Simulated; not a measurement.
Space group I4/mcm (No. 140). a = 6.161 Å, b = 6.161 Å, c = 4.809 Å, α = 90.00°, β = 90.00°, γ = 90.00°
```tsv
atom	site	symmetry	x	y	z
Ta	8h	m.2m	0.1588	0.6588	0.0000
Ni	4a	422	0.0000	0.0000	0.2500
```

Equation of state of this Ta$_{2}$Ni structure (not necessarily the ground state), with shape and atoms relaxed at each volume where symmetry leaves them free. It has no gap at any of these volumes. Level of theory: DFT PBEsol, scalar-relativistic, plane waves, PAW.

Cutoff 420 eV; k points 10×10×10 on the computed 6-atom cell (Γ-centred); Gaussian smearing, width 0.10 eV; no spin polarisation.

| V (Å³/atom) | E − E(largest V) (meV/atom) | P (GPa) |
| --- | --- | --- |
| 14.302 | 8.05 | 16.35 |
| 14.758 | -25.68 | 7.55 |
| 15.215 | -36.16 | -0.01 |
| 15.671 | -26.66 | -6.50 |
| 16.128 | 0.00 | -12.07 |

Question: Fit a third-order Birch–Murnaghan equation to E(V).

Answer: V0 = 15.21 Å³/atom, B0 = 233 GPa, B0' = 4.1.

Spin-orbit coupling is left out, which matters for the bands of heavy elements. Spin polarisation was left out, and a magnetic state may lie lower.

Wall-clock times with 6 atoms in the input, where recorded: PBEsol fixed-volume relaxation (7 runs), 1.9 to 2.4 min each; PBEsol cell relaxation, 3.4 min. They ran on one thread of Arm Neoverse V1. The times give a sense of scale, and aren't a controlled comparison. The hosts were shared, and the program was a development build.
